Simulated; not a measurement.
## WCl6 with hydrogen replacing Cl: gradients before and after relaxing the atoms

Start: a supercell of WCl6 (space group R-3) built from a COD entry, with all atoms left at the host's positions.

```
W H Cl
1.0
    -6.08800   -3.51491    5.56000
     6.08800   -3.51491    5.56000
     0.00000    7.02982    5.56000
W H Cl
4 1 23
Direct
  0.00000 0.00000 0.00000
  0.50000 0.50000 0.00000
  0.50000 0.00000 0.50000
  0.00000 0.50000 0.50000
  0.43250 0.58000 0.22750
  0.93250 0.08000 0.22750
  0.93250 0.58000 0.72750
  0.43250 0.08000 0.72750
  0.22750 0.43250 0.58000
  0.72750 0.93250 0.58000
  0.72750 0.43250 0.08000
  0.22750 0.93250 0.08000
  0.58000 0.22750 0.43250
  0.08000 0.72750 0.43250
  0.08000 0.22750 0.93250
  0.58000 0.72750 0.93250
  0.56750 0.42000 0.77250
  0.06750 0.92000 0.77250
  0.06750 0.42000 0.27250
  0.56750 0.92000 0.27250
  0.77250 0.56750 0.42000
  0.27250 0.06750 0.42000
  0.27250 0.56750 0.92000
  0.77250 0.06750 0.92000
  0.42000 0.77250 0.56750
  0.92000 0.27250 0.56750
  0.92000 0.77250 0.06750
  0.42000 0.27250 0.06750
```

Atoms are numbered from 1 in the order listed; like atoms form one site, named after its first atom.

Level of theory: DFT, PBE, plane waves and PAW, scalar-relativistic, 420 eV cutoff, Γ-centred 2×2×2 k-points, Fermi–Dirac smearing 0.01 eV.

The largest force at the start is 2.4 eV/Å. Relaxing the ions at fixed cell moves them by 0.651 Å at most (atom 5, H) and 0.165 Å rms. End positions:

```
CELL_PARAMETERS angstrom
-6.08800 -3.51491 5.56000
6.08800 -3.51491 5.56000
0.00000 7.02982 5.56000
ATOMIC_POSITIONS crystal
W 0.99749 0.00310 0.00286
W 0.50306 0.49531 0.98598
W 0.49820 0.99745 0.50304
W 0.00368 0.50272 0.50047
H 0.44761 0.55249 0.16241
Cl 0.92361 0.08022 0.23767
Cl 0.93166 0.57923 0.73642
Cl 0.42508 0.07459 0.73818
Cl 0.23891 0.42928 0.57689
Cl 0.73318 0.92513 0.58125
Cl 0.72453 0.43246 0.09105
Cl 0.23252 0.93086 0.08069
Cl 0.57604 0.23103 0.42675
Cl 0.08092 0.73740 0.42676
Cl 0.07343 0.23852 0.92915
Cl 0.57000 0.73509 0.94174
Cl 0.57881 0.41425 0.74896
Cl 0.07165 0.92578 0.76822
Cl 0.07611 0.42546 0.26558
Cl 0.57014 0.91667 0.26912
Cl 0.76815 0.57645 0.42556
Cl 0.26315 0.07229 0.42712
Cl 0.26403 0.57696 0.93670
Cl 0.76235 0.07513 0.92547
Cl 0.42112 0.76218 0.57545
Cl 0.92625 0.26778 0.57382
Cl 0.92124 0.76786 0.07623
Cl 0.41709 0.27432 0.08645
```

| site | atom | moved (Å) | first shell before | first shell after | V_zz before (10²¹ V/m²) | η before |
| --- | --- | --- | --- | --- | --- | --- |
| W1 | 1 | 0.043 | 6 Cl at 2.24 Å | 6 Cl at 2.30 Å | -4.88 | 0.08 |
| W2 | 2 | 0.136 | 1 H at 2.24 Å, 5 Cl at 2.24 Å | 1 H at 1.72 Å, 5 Cl at 2.27–2.33 Å | 11.78 | 0.48 |
| W3 | 3 | 0.038 | 6 Cl at 2.24 Å | 6 Cl at 2.30 Å | -4.94 | 0.18 |
| W4 | 4 | 0.043 | 6 Cl at 2.24 Å | 6 Cl at 2.30 Å | -4.74 | 0.05 |
| H | 5 | 0.651 | 1 W at 2.24 Å | 1 W at 1.72 Å | 0.073 | 0.04 |
| Cl11 | 11 | 0.100 | 1 W at 2.24 Å | 1 W at 2.28 Å | -6.63 | 0.98 |
| Cl16 | 16 | 0.135 | 1 W at 2.24 Å | 1 W at 2.27 Å | 6.57 | 0.93 |
| Cl17 | 17 | 0.235 | 1 W at 2.24 Å | 1 W at 2.33 Å | 8.55 | 0.06 |
| Cl23 | 23 | 0.186 | 1 W at 2.24 Å | 1 W at 2.27 Å | 7.18 | 0.68 |
| Cl28 | 28 | 0.172 | 1 W at 2.24 Å | 1 W at 2.28 Å | 7.16 | 0.60 |

Problem. How do the gradients change?

Solution. 

```
site  atom  V_zz after  η after  change of V_zz
  W1     1       -0.34     0.32               –
  W2     2       -23.2     0.01          -35.00
  W3     3       -0.66     0.32           +4.28
  W4     4        0.65     0.14               –
   H     5        1.01     0.00           +0.93
Cl11    11       10.27     0.35               –
Cl16    16       10.22     0.36           +3.65
Cl17    17        1.69     0.36           -6.86
Cl23    23       10.29     0.40           +3.11
Cl28    28       10.38     0.29           +3.22
```

The largest change of V_zz along a kept axis is on W2, from 11.78 to -23.2. Small gradients that grow severalfold: H (0.073 to 1.01). In per cent, |V_zz| changes by -87 on W, -80 to +55 on Cl (all sites that start above 0.5, bar those whose gradient vanishes or changes sign or whose main axis turns by over 40°). Where |V_zz| stays above 0.1 and the axes keep their order, η moves most on Cl16, from 0.93 to 0.36. V_zz changes sign on W2 (same axis). On Cl11, W1, W4 the largest principal value lies along another axis in the second run, so the two V_zz can't be compared directly. The table leaves out 18 of the 28 sites, with |V_zz| up to 10.08; their tensors move by 2.04 at most along any direction. The statements above cover all sites. The bond to hydrogen gets shorter (H–W from 2.24 to 1.72 Å), and the gradient at hydrogen rises steeply with it. The host's own positions weren't relaxed first, so part of the change far from the defect can be the host's relaxation.

The defect repeats with the cell of 28 atoms, so it feels its images: sites between two images don't show the values beside a lone defect, and zeros or small values of η there can come from the images' arrangement. Cl and W carry a gradient in the pure host already, so the values there aren't the defect's effect alone. Without spin–orbit coupling the gradients at and beside W can be off by some per cent, at some sites by more.
Before: Forces reach 1.6 eV/Å even beyond 5.5 Å from the defect, so the host's positions may themselves be off equilibrium. With a gap of 0.8 eV on this mesh, small gradients can still move by 0.1 × 10²¹ V/m² or more as the k-mesh gets denser. The cell keeps the host's lattice, where the PBE pressure is 6 GPa. The neighbours have not yet relaxed around the defect (largest force 2.4 eV/Å), so a real crystal will differ.

Run times: of two timed runs behind this (inputs of 28 atoms), the shorter took 92 s of wall time and the longer 7.8 min, on one thread of Arm Neoverse V1. Launch command: `dft run input.yaml --threads 1 --pin off --max-ram 3072MiB --backend cpu --events-out ev --progress --plain --runs-dir out`. The machines were shared with other jobs. The program was a development build.
